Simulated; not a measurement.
## Calculated S-33 NMR of the central transition for SnS2

Cell: a structure deposited in the COD, taken as it stands.

```
Sn S
1.0
     3.60500    0.00000    0.00000
    -1.80250    3.12202    0.00000
     0.00000    0.00000    5.46000
Sn S
1 2
Direct
  0.00000 0.00000 0.00000
  0.66667 0.33333 0.72900
  0.33333 0.66667 0.27100
```

Atom numbers follow the list; atoms alike are taken as one site, whose name carries the number of the first.

Method: Kohn–Sham DFT, PBE, plane waves and PAW, scalar-relativistic, 420 eV cutoff, Γ-centred 14×14×8 k-points, Fermi–Dirac smearing 0.02 eV.

S-33 has I = 3/2 and Q = -69.40 mb (Pyykkö 2018); at 21.1 T its Larmor frequency is ν₀ = 69.0 MHz. Only the quadrupole interaction is simulated: positions count from each site's isotropic chemical shift, and J coupling is left out, as are shift anisotropy and dipolar coupling, which fast spinning averages.

Simulated pattern of one S site (fast magic-angle spinning, Gaussian broadening 1 kHz):

```csv
offset (kHz),height
-31.48,0
-30.23,4
-28.99,6
-27.75,6
-26.51,6
-25.27,6
-24.02,7
-22.78,7
-21.54,7
-20.30,10
-19.06,77
-17.81,74
-16.57,53
-15.33,47
-14.09,44
-12.85,43
-11.61,43
-10.36,44
-9.12,47
-7.88,53
-6.64,64
-5.40,100
-4.15,83
-2.91,1
```

**Question.** Which |C_Q| and η does the pattern imply?

**Answer.** The pattern spans 26.1 kHz before broadening and its centre of gravity is at -12.2 kHz, which fixes P_Q; the places of the horns and steps fix η. That gives P_Q = 5.80 MHz, |C_Q| = 5.80 MHz and η = 0.00. The sign of C_Q can't be read from the pattern.

An axis of threefold or higher order runs through S, so V_zz lies along it and η is zero.

At this cell the PBE pressure is 8 GPa, so with PBE the cell would grow if it were relaxed. Without spin–orbit coupling (the program notes it for Sn) the gradients can shift by some per cent, and by up to a factor of two, as the program warns.

Hardware: 1 thread of Intel Xeon 6975P-C (Granite Rapids) (x86_64; 16 cores open to the job, memory cap 3.0 GiB, no GPU), a shared host with a load of 0.6 a core. Wall time 6.8 s, CPU time 6.8 s, peak memory 0.55 GiB.
